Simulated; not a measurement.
**CsI: which shells make which states**

```
Cs I
1.0
     4.66521    0.00000    0.00000
     0.00000    4.66521    0.00000
     0.00000    0.00000    4.66521
Cs I
1 1
Direct
  0.00000 0.00000 0.00000
  0.50000 0.50000 0.50000
```

Atoms are numbered in the order listed.

The cell is the one relaxed in the Materials Project (mp-1056920), not relaxed further here; entries there can be hypothetical.

No spin–orbit coupling, which matters for the heavy atoms here.

Computed with DFT, r2SCAN, all-electron LAPW, scalar-relativistic.

Numerical set-up: a Γ-centred 7×7×7 k mesh, Fermi–Dirac smearing of 0.02 eV, basis error target 1 meV/atom, no spin polarisation.

Weights are projections on a minimal set of Löwdin-orthogonalised atomic shells, summed over atoms of an element; the rest lies outside that basis, and weights on diffuse cation s shells are inflated where empty shells are missing from it. Energies are in eV from the valence-band top.

Points: M (0.500, 0.500, 0.000), X (0.000, 0.500, 0.000).

```
           state    character
    M, -10.71 eV            ?
M, -7.67 eV (×2)   Cs 5p 97 %
     M, -7.29 eV  Cs 5p 100 %
M, -0.82 eV (×2)    I 5p 96 %
      M, 0.00 eV            ?
    X, -10.86 eV    I 5s 96 %
     X, -7.49 eV   Cs 5p 96 %
X, -7.32 eV (×2)  Cs 5p 100 %
     X, -1.40 eV            ?
X, -0.20 eV (×2)            ?
```

Task: Fill in "character" for the row "X, -0.20 eV (×2)".

Result: I 5p 99 %.

Task: Give the missing entry: row "M, -10.71 eV", column "character".

Result: I 5s 100 %.

Task: Give the missing entry: row "X, -1.40 eV", column "character".

Result: I 5p 81 %, Cs 6s 18 %.

Task: Fill in "character" for the row "M, 0.00 eV".

Result: I 5p 100 %.

Run time: the run behind this (2 atoms in its input) took 13 s of wall time on one thread (processor not recorded). The program was a development build.
